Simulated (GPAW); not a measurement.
CsH:

```
Cs H
1.0
     3.81841    0.00000    0.00000
     0.00000    3.81841    0.00000
     0.00000    0.00000    3.81841
Cs H
1 1
Cartesian
  0.0000 0.0000 0.0000
  1.9092 1.9092 1.9092
```

The cell comes from a database or a generator and needn't be the stable form of this composition.

Base run:

* Program: GPAW 26.7.0
* Functional: LDA
* Potentials or basis: the program's PAW data sets (release 1.2.1) made for this functional
* Cutoff: 600 eV
* Basis: pw
* k mesh: 7 × 7 × 7
* Occupations: gaussian, width 0.02 eV
* Spin: no spin polarisation

Its results: band gap on the k mesh 2.73 eV, indirect (least direct gap 2.86 eV); pressure -1.9 GPa.

Q: The run is repeated on the same cell with these changes: functional from LDA to RPBE; occupations from gaussian, width 0.02 eV to gaussian, width 0.05 eV. What comes out?

A: Band gap on the k mesh 3.25 eV, indirect (least direct gap 3.32 eV); pressure 1.8 GPa.

Caveats: spin-orbit coupling is left out, which moves the levels of the heavy elements; an odd mesh through Γ misses points on the zone boundary, where band edges often lie.

Wall time of the runs with 2 atoms in the input: LDA single point, 8.4 s; RPBE single point, 9.2 s. They ran on one thread of Arm Neoverse V1. Each time covers all that its run computed. The hosts were shared, so the times are rough.
